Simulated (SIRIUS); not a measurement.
# ZrN (Fm-3m) in SIRIUS: equation of state

How stiff is ZrN in PBE, and what volume does it want? The cell is scaled to several volumes.

Program: SIRIUS 7.10.0. These are calculated values, not measurements. Logs are shortened: lines on timing, memory, paths and dates and some standing lists are left out, and cuts for length are marked. The log counts tension as positive stress, the text compression.

## 1. The structure

Symmetry: Fm-3m, No. 225, cubic system. The conventional cell has a = 4.600 Å, b = 4.600 Å, c = 4.600 Å, α = 90.00°, β = 90.00°, γ = 90.00°. Around Zr (site symmetry m-3m) lie 6 N at 2.30 Å. N (site symmetry m-3m) is surrounded by 6 Zr at 2.30 Å.

## 2. Single point, PBE, 11.44 Å³/atom (volume scaled by 0.94)

File sirius.json:

```json
{
  "control": {
    "processing_unit": "cpu",
    "verbosity": 2,
    "num_bands_to_print": 16,
    "print_forces": true,
    "print_stress": true
  },
  "parameters": {
    "electronic_structure_method": "pseudopotential",
    "xc_functionals": ["XC_GGA_X_PBE", "XC_GGA_C_PBE"],
    "gk_cutoff": 9.2,
    "pw_cutoff": 18.4,
    "ngridk": [10, 10, 10],
    "shiftk": [0, 0, 0],
    "smearing": "fermi_dirac",
    "smearing_width": 0.0018374661,
    "num_bands": 16,
    "num_mag_dims": 0,
    "num_dft_iter": 100,
    "energy_tol": 1e-08,
    "density_tol": 1e-06
  },
  "iterative_solver": {
    "type": "davidson",
    "min_tolerance": 1e-10
  },
  "mixer": {
    "type": "anderson",
    "beta": 0.7,
    "max_history": 8
  },
  "settings": {
    "tol_ne": 1e-10
  },
  "unit_cell": {
    "lattice_vectors": [
      [0.0, 4.257643760122, 4.257643760122],
      [4.257643760122, 0.0, 4.257643760122],
      [4.257643760122, 4.257643760122, 0.0]
    ],
    "atom_coordinate_units": "lattice",
    "atom_types": ["Zr", "N"],
    "atom_files": {
      "N": "N.json",
      "Zr": "Zr.json"
    },
    "atoms": {
      "Zr": [
        [0.5, 0.5, 0.5]
      ],
      "N": [
        [0.0, 0.0, 0.0]
      ]
    }
  }
}
```

Potentials or basis: PseudoDojo 0.4.1 PBE standard (scalar relativistic).

Started as:

```bash
$ upf_to_json N.upf
$ upf_to_json Zr.upf
$ OMP_NUM_THREADS=1 sirius.scf --input=sirius.json --output=out.json --task=0
```

What it wrote:

```text
[info] SIRIUS version : 7.10.0
[info] number of MPI ranks           : 1
[info] MPI grid                      : 1 1
[info] maximum number of OMP threads : 1
[fft] FFT context for density and potential
[fft] =====================================
[fft]   comm size                             : 1
[fft]   plane wave cutoff                     : 18.4
[fft]   grid size                             : 40 40 40   total : 64000
[fft]   grid limits                           : -19 20   -19 20   -19 20
[fft]   number of G-vectors within the cutoff : 8181
[fft]   local number of G-vectors             : 8181
[fft]   number of G-shells                    : 470
[fft] FFT context for coarse grid
[fft] =====================================
[fft]   comm size                             : 1
[fft]   plane wave cutoff                     : 18.4
[fft]   grid size                             : 40 40 40   total : 64000
[fft]   grid limits                           : -19 20   -19 20   -19 20
[fft]   number of G-vectors within the cutoff : 8181
[fft]   local number of G-vectors             : 8181
[fft]   number of G-shells                    : 470
[unit cell] lattice vectors
[unit cell]   a1 :       0.0000000000      4.2576437601      4.2576437601
[unit cell]   a2 :       4.2576437601      0.0000000000      4.2576437601
[unit cell]   a3 :       4.2576437601      4.2576437601      0.0000000000
[unit cell] reciprocal lattice vectors
[unit cell]   b1 :      -0.7378711866      0.7378711866      0.7378711866
[unit cell]   b2 :       0.7378711866     -0.7378711866      0.7378711866
[unit cell]   b3 :       0.7378711866      0.7378711866     -0.7378711866
[unit cell] unit cell volume :       154.36113329 [a.u.^3]
[unit cell] 1/sqrt(omega)    :         0.08048798
[unit cell] MT volume        :         0.00000000 ( 0.00%)
[unit cell] IT volume        :       154.36113329 (100.00%)
[unit cell] number of atom types : 2
[unit cell] type id : 0 symbol : Zr mt_radius :  16.210000 num_atoms : 1
[unit cell] type id : 1 symbol :  N mt_radius :  10.570000 num_atoms : 1
[unit cell] total number of atoms : 2
[unit cell] number of symmetry classes : 2
[unit cell] number of PAW atoms : 0
[unit cell] atom id  type id  class id             position                      vector_field
[unit cell] ------------------------------------------------------------------------------------------
[unit cell]      0        0        0      0.50000   0.50000   0.50000      0.00000   0.00000   0.00000
[unit cell]      1        1        1      0.00000   0.00000   0.00000      0.00000   0.00000   0.00000
[unit cell] atom id         position (Cartesian, a.u.)
[unit cell] ---------------------------------------------
[unit cell]      0       4.257644    4.257644    4.257644
[unit cell]      1       0.000000    0.000000    0.000000
[unit cell] class id : 0 atom id : 0
[unit cell] class id : 1 atom id : 1
[unit cell] minimum bond length:     4.257644
[unit cell] total number of pseudo wave-functions: 14
[sym] space group number   : 225
[sym] international symbol : Fm-3m
[sym] Hall symbol          : -F 4 2 3
[sym] space group transformation matrix :
[sym]   0.0000  0.5000  0.5000
[sym]   0.5000  0.0000  0.5000
[sym]   0.5000  0.5000  0.0000
[sym] space group origin shift :
[sym]   0.0000  0.0000 -0.0000
[sym] number of space group operations  : 48
[sym] number of magnetic group operations : 48
[sym] metric tensor error: 0.0000e+00
[sym] rotation matrix error: 3.3307e-16
[sym] symmetry operations
[... list of symmetry operations ...]
[atom type] label          : Zr
[atom type] --------------------------------------------------------------------------------
[atom type] symbol         : Zr
[atom type] name           :
[atom type] zn             : 12
[... 316 lines left out ...]
[find] Hartree energy of density residual : 1.327698991534e-16
[find] bands are converged : true
[find] iterative solver converged : false
[find] +------------------------------+
[find] | SCF iteration  16 out of 100|
[find] +------------------------------+
[diagonalize] iterative solver tolerance (occupied, empty): 1.62653e-10 1.62653e-10
[diagonalize] average number of iterations: 1.55319
[diagonalize] Lowest band energies
[diagonalize] ik:    0   -1.126916   -0.302468   -0.302468   -0.302468    0.084382    0.590169    0.590169    0.590169    0.675403    0.675403    0.675403    0.753833    0.753833    0.814868    1.034125    1.555267
[diagonalize] ik:    1   -1.126301   -0.308015   -0.302853   -0.302853    0.092752    0.560417    0.569057    0.569057    0.685715    0.686808    0.686808    0.781636    0.781636    0.835660    1.060279    1.478762
[diagonalize] ik:    2   -1.124681   -0.321754   -0.303854   -0.303854    0.114473    0.505258    0.531704    0.531704    0.703721    0.714822    0.714822    0.842446    0.842446    0.880550    1.122290    1.385965
[diagonalize] ik:    3   -1.122655   -0.337451   -0.305077   -0.305077    0.141716    0.452447    0.499498    0.499498    0.732539    0.754207    0.754207    0.910377    0.910377    0.915293    1.167408    1.292721
[diagonalize] ik:    4   -1.120996   -0.349317   -0.306054   -0.306054    0.165175    0.413871    0.478791    0.478791    0.775346    0.794272    0.794272    0.905465    0.968440    0.968440    1.181627    1.200679
[diagonalize] ...
[diagonalize] ik:   42   -1.118516   -0.333522   -0.332662   -0.314567    0.132574    0.470107    0.509180    0.513369    0.703712    0.774838    0.849190    0.890104    0.940055    1.122259    1.130953    1.153964
[diagonalize] ik:   43   -1.118254   -0.340704   -0.320578   -0.319149    0.110292    0.520837    0.529560    0.537809    0.619476    0.840490    0.852896    0.870768    0.903257    1.061744    1.090390    1.259597
[diagonalize] ik:   44   -1.118777   -0.337677   -0.325226   -0.315743    0.132220    0.472501    0.505771    0.515154    0.694945    0.780972    0.855569    0.872921    0.945697    1.080637    1.142516    1.180634
[diagonalize] ik:   45   -1.118438   -0.335165   -0.328649   -0.317623    0.131715    0.473435    0.511136    0.511199    0.732177    0.736211    0.862902    0.886588    0.934236    1.122007    1.137980    1.166199
[diagonalize] ik:   46   -1.118236   -0.334673   -0.326990   -0.320851    0.125027    0.490616    0.515180    0.515517    0.690942    0.770881    0.871022    0.875673    0.923007    1.117009    1.128416    1.187875
[find] Charges and magnetic moments
[find] --------------------------------------------------------------------------------
[find] total charge          : 17.000000
[find] Energy
[find] --------------------------------------------------------------------------------
[find] valence_eval_sum               :      -0.27046422
[find] <rho|V^{XC}>                   :     -11.86168151
[find] <rho|E^{XC}>                   :     -13.20345591
[find] <mag|B^{XC}>                   :       0.00000000
[find] <rho|V^{H}>                    :      12.66560073
[find] one-electron contribution      :      -1.07438344 (Ha),      -2.14876688 (Ry)
[find] hartree contribution           :       6.33280036
[find] xc contribution                :     -13.20345591
[find] ewald contribution             :     -53.17551724
[find] PAW contribution               :       0.00000000
[find] smearing (-TS)                 :      -0.00022086
[find] SCF correction                 :      -0.00000001
[find] Total energy                   :     -61.12055624 (Ha),    -122.24111247 (Ry)
[find] Free energy (E-TS)             :     -61.12077710 (Ha),    -122.24155420 (Ry)
[find] band gap (eV)                  :       0.00000000
[find] Efermi                         :       0.69241299
[find] iteration : 16, RMS : 2.241125812815e-10, energy difference : 1.633537749512e-11
[find] Hartree energy of density residual : 4.399208013742e-18
[find] bands are converged : true
[find] iterative solver converged : true
[find] converged after 17 SCF iterations!
[find] Charges and magnetic moments
[find] --------------------------------------------------------------------------------
[find] total charge          : 17.000000
[find] Energy
[find] --------------------------------------------------------------------------------
[find] valence_eval_sum               :      -0.27046422
[find] <rho|V^{XC}>                   :     -11.86168151
[find] <rho|E^{XC}>                   :     -13.20345591
[find] <mag|B^{XC}>                   :       0.00000000
[find] <rho|V^{H}>                    :      12.66560073
[find] one-electron contribution      :      -1.07438344 (Ha),      -2.14876688 (Ry)
[find] hartree contribution           :       6.33280036
[find] xc contribution                :     -13.20345591
[find] ewald contribution             :     -53.17551724
[find] PAW contribution               :       0.00000000
[find] smearing (-TS)                 :      -0.00022086
[find] SCF correction                 :      -0.00000001
[find] Total energy                   :     -61.12055624 (Ha),    -122.24111247 (Ry)
[find] Free energy (E-TS)             :     -61.12077710 (Ha),    -122.24155420 (Ry)
[find] band gap (eV)                  :       0.00000000
[find] Efermi                         :       0.69241299
[ground_state] === stress tensor components [kbar] ===
[ground_state] === stress_kin ===
[ground_state] -27565.934402   -0.000000   -0.000000
[ground_state]    -0.000000-27565.934402    0.000000
[ground_state]    -0.000000    0.000000-27565.934402
[ground_state] === stress_har ===
[ground_state] -4023.409065   -0.000000   -0.000000
[ground_state]    -0.000000-4023.409065    0.000000
[ground_state]    -0.000000    0.000000-4023.409065
[ground_state] === stress_ewald ===
[ground_state] 33783.925877    0.000000   -0.000000
[ground_state]     0.00000033783.925877   -0.000000
[ground_state]    -0.000000   -0.00000033783.925877
[ground_state] === stress_vloc ===
[ground_state]  3324.898829    0.000000    0.000000
[ground_state]     0.000000 3324.898829   -0.000000
[ground_state]     0.000000   -0.000000 3324.898829
[ground_state] === stress_xc ===
[ground_state] -2323.954877   -0.000000    0.000000
[ground_state]    -0.000000-2323.954877    0.000000
[ground_state]     0.000000    0.000000-2323.954877
[ground_state] === stress_core ===
[ground_state]  9082.944923    0.000000    0.000000
[ground_state]     0.000000 9082.944923   -0.000000
[ground_state]     0.000000   -0.000000 9082.944923
[ground_state] === stress_nonloc ===
[ground_state] -12446.109624   -0.000000    0.000000
[ground_state]    -0.000000-12446.109624    0.000000
[ground_state]     0.000000    0.000000-12446.109624
[ground_state] === stress_us_nl ===
[ground_state] -12446.109624   -0.000000    0.000000
[ground_state]    -0.000000-12446.109624    0.000000
[ground_state]     0.000000    0.000000-12446.109624
[ground_state] === stress_total ===
[ground_state]  -167.638339   -0.000000   -0.000000
[ground_state]    -0.000000 -167.638339   -0.000000
[ground_state]    -0.000000   -0.000000 -167.638339
[ground_state] ==== total Forces in Ha/bohr =====
[ground_state] atom:    0, force:       0.0000000      0.0000000      0.0000000
[ground_state] atom:    1, force:       0.0000000      0.0000000      0.0000000
[ground_state] ==== ultrasoft contribution from Qij =====
[ground_state] atom:    0, force:       0.0000000      0.0000000      0.0000000
[ground_state] atom:    1, force:       0.0000000      0.0000000      0.0000000
[ground_state] ==== non-local contribution from Beta-projector =====
[ground_state] atom:    0, force:       0.0000000      0.0000000      0.0000000
[ground_state] atom:    1, force:       0.0000000      0.0000000      0.0000000
[ground_state] ==== contribution from local potential =====
[ground_state] atom:    0, force:       0.0000000      0.0000000      0.0000000
[ground_state] atom:    1, force:       0.0000000      0.0000000      0.0000000
[ground_state] ==== contribution from core density =====
[ground_state] atom:    0, force:       0.0000000      0.0000000      0.0000000
[ground_state] atom:    1, force:       0.0000000      0.0000000      0.0000000
[ground_state] ==== Ewald forces from ions =====
[ground_state] atom:    0, force:       0.0000000      0.0000000      0.0000000
[ground_state] atom:    1, force:       0.0000000      0.0000000      0.0000000
[~DFT_ground_state] local op. applied: 26315
[~DFT_ground_state] evp. work count: 6345.04
[~DFT_ground_state] number of iterative solver steps: 1737
```

Wall time 81 s (1 thread of Arm Neoverse N1, shared host); peak memory 0.32 GiB.

Results:

```
Free energy            : -1663.1811 eV
Pressure               : 16.8 GPa
Band gap on the k mesh : none (metal or under the smearing width)
```

(Continued in part 2 of 2.)
